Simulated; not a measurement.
Crystal: NiS.

```
Ni S
1.0
     3.42500    0.00000    0.00000
    -1.71250    2.96614    0.00000
     0.00000    0.00000    5.34000
Ni S
2 2
Direct
  0.00000 0.00000 0.50000
  0.00000 0.00000 0.00000
  0.66667 0.33333 0.75000
  0.33333 0.66667 0.25000
```

Program: an electronic-structure code. Alike in all runs: potentials or basis built-in PAW; spin collinear, ferromagnetic start; cell as given.

Problem. Order these runs on this cell by their pressure, lowest first.
A. level LDA; k mesh 9 × 9 × 5; cutoff (eV) 420; smearing fermi-dirac 0.05 eV; points for each segment of the path 14; mesh quality not flagged
B. level PBE; k mesh 9 × 9 × 5; cutoff (eV) 420; smearing gaussian 0.029 eV; mesh quality not flagged
C. level r2SCAN0; k mesh 5 × 5 × 3; cutoff (eV) 500; smearing fermi-dirac 0.05 eV; points for each segment of the path 4; mesh quality coarse

Solution. A (-12.5 GPa), B (-1.6 GPa), C (15.6 GPa).

Caveats: some runs use coarse meshes; the PAW data sets come from PBE, with cores solved anew for the run's functional, which leaves a small shift of forces and pressure (some runs); the starting moments weren't kept (some runs); the magnetic or orbital state may not be the lowest (some runs); so large a pressure means that the cell lies far from this level's equilibrium, or that cutoff or potentials fall short (some runs); the thresholds are loose for stress (some runs).

Wall times with 4 atoms in the input: PBE single point, 22 s; LDA band structure, 33 s; r2SCAN0 band structure, 36 min. They ran on 2 threads of Intel Xeon at 2.5 GHz (Skylake/Cascade Lake). The times give a sense of scale, and aren't a controlled comparison. The hosts were shared, and the program was a development build.
